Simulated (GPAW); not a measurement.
The system is HfCdO3.

```
Hf Cd O
1.0
     4.09811    0.00000    0.00000
     0.00000    4.09811    0.00000
     0.00000    0.00000    4.09811
Hf Cd O
1 1 3
Direct
  0.50000 0.50000 0.50000
  0.00000 0.00000 0.00000
  0.00000 0.50000 0.50000
  0.50000 0.00000 0.50000
  0.50000 0.50000 0.00000
```

The cell comes from a database or a generator and needn't be the stable form of this composition.

Base run:

```yaml
Program: GPAW 26.7.0
Functional: PBEsol
Potentials_or_basis: PAW data sets generated in the run's folder for this functional
Cutoff: 800 eV
Basis: pw
k_mesh: 7 × 7 × 7
Occupations: gaussian, width 0.1 eV
Spin: no spin polarisation
```

Its results: pressure -3.4 GPa.

Q: The run is repeated on the same cell with these changes: functional from PBEsol to BLYP; occupations from gaussian, width 0.1 eV to fermi-dirac, width 0.02 eV. What comes out?

A: Pressure 5.3 GPa.

Wall times with 5 atoms in the input: PBEsol single point, 49 s; BLYP band structure, 2.9 min. They ran on one thread of Arm Neoverse V2. Each time covers all that its run computed. The hosts were shared, so the times are rough.
